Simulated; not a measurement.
# A series in volume scale on BP

Results calculated with an electronic-structure code, not measured. Free energy against uniform scaling of the volume at fixed shape and fractions; periodic cell, basis, potentials, k mesh and filling as listed.

The cell before it is scaled or strained (space group P6_3mc, No. 186):
```
cell vectors (Å)
   3.1989     0.0000     0.0000
  -1.5995     2.7703     0.0000
   0.0000     0.0000     5.3076
atoms (fractions of the cell vectors)
B   0.66667  0.33333  0.50041
B   0.33333  0.66667  0.00041
P   0.66667  0.33333  0.87459
P   0.33333  0.66667  0.37459
```

Settings of every row: functional LDA; dispersion none; potentials PAW; wave cutoff 510 eV; density cutoff 2040 eV; k mesh 12x12x4; k shift 0x0x0; occupations fixed; smearing width 0 eV; spin none.

Limits: the cell comes from a prototype or a list of computed structures and needn't be the stable phase.

| row | volume scale | V (Å³/atom) | pressure (GPa) | energy above lowest point (meV/atom) |
| --- | --- | --- | --- | --- |
| 1 | 0.9406 | 11.06 | 4.24 | 2.9 |
| 2 | 0.9703 | 11.41 | ? | ? |
| 3 | 1 | 11.759 | -6.28 | 8.5 |
| 4 | 1.0297 | 12.108 | -10.48 | 26.9 |
| 5 | 1.0594 | 12.457 | -14.1 | 53.8 |

Question: what pressure should row 2 give?

Worked fit of pressure. Take u = (V_r/V)^(2/3) − 1 with V_r = 11.934 Å³ an atom, which is twice the finite (Eulerian) strain; such expansions in the strain, on which the Birch-Murnaghan equation of state is built, carry the rest volume and the bulk modulus. The shown rows have u = 0.05201, 0.0099, -0.0096, -0.02819. Least squares give pressure = −8.465 + 215.46 × u + 554.1 × u² GPa; a straight line predicts inner rows, each left out in turn, worse (root mean square 0.54 against 0.0056 GPa). All shown rows lie on it to the printed digit. The pressure vanishes at u = 0.0360, or V = 11.32 Å³ an atom, and there the bulk modulus at fixed shape and fractions is B = −V dP/dV = (2/3)(1 + u) dP/du = 176 GPa. Letting shape and atoms relax would as a rule lower it, by much in layered, chain or molecular crystals. The withheld row has u = 0.03039, so the fit gives −8.465 + 215.46 × (0.03039) + 554.1 × (0.03039)² = -1.41 GPa.

The calculation gave -1.4 GPa. The fit lies 0.01 GPa (0.055 % of the column's range) below it, one unit of the last digit.

The other values of row 2: energy above lowest point 0 meV/atom.

Run times: 5 timed runs behind this (inputs of 4 atoms) took 3.1 to 3.6 s of wall time each (median 3.3 s), on one thread of Arm Neoverse V2. The hosts were shared, and the program was a development build.
